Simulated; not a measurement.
TaP under changes of volume

One of the cells (15.756 Å³/atom); the others are scaled copies at fixed shape and fractional positions:

```xyz
4
Lattice="-1.6625 1.6625 5.7007 1.6625 -1.6625 5.7007 1.6625 1.6625 -5.7007" Properties=species:S:1:pos:R:3 pbc="T T T"
Ta    0.0000    0.0000    8.5463
Ta    1.6625    0.0000    5.6960
P     0.0000    0.0000    1.8974
P     0.0000    1.6625    4.7477
```

The cell is a database's computed one.

* Program: an electronic-structure code
* Functional: PBEsol
* Potentials or basis: built-in PAW
* Cutoff: 420 eV (not typed: the program's choice for these potentials)
* k mesh: 11 × 11 × 11
* Occupations: fermi-dirac, width 0.05 eV
* Spin: no spin polarisation

```tsv
volume (Å³/atom)	energy over the lowest point (meV/atom)	pressure (GPa)	largest force (eV/Å)
14.811	19.71	10.2	0.041
15.126	4.89	4.9	0.031
15.441	0.00	0.1	0.022
15.756	4.03	-4.2	0.013
16.071	16.07	-8.0	0.006
16.386	?	?	?
16.702	61.00	-14.6	0.007
```

**Question.** What does the run at 16.386 Å³/atom give?

**Answer.** Energy over the lowest point 35.30 meV/atom; pressure -11.5 GPa; largest force 0.001 eV/Å.

Worked out: A Birch-Murnaghan fit of order 3 (a polynomial in V^(-2/3)) to the other rows has its minimum at 15.45 Å³/atom with B0 = V·E''(V) = 221 GPa and B' = 4.3 at fixed shape and positions, which overstates the stiffness. It gives 35.27 meV/atom at 16.386 Å³/atom, against the run's 35.30, and -dE/dV = -11.5 GPa, against -11.5.

Energies are extrapolated to zero smearing.

Caveats: the PAW data sets come from PBE, with cores solved anew for the run's functional, which leaves a small shift of forces and pressure.

Timing: 7 timed runs behind this (PBEsol single point; inputs of 4 atoms) took 22 to 35 s of wall time each (median 26 s), on 2 threads of Intel Xeon at 2.5 GHz (Skylake/Cascade Lake). Launch command: `dft run input.yaml --threads 2 --pin off --max-ram 5632MiB --backend cpu --events-out ev --progress --plain --runs-dir out`. The hosts were shared with other jobs. The program was a development build.
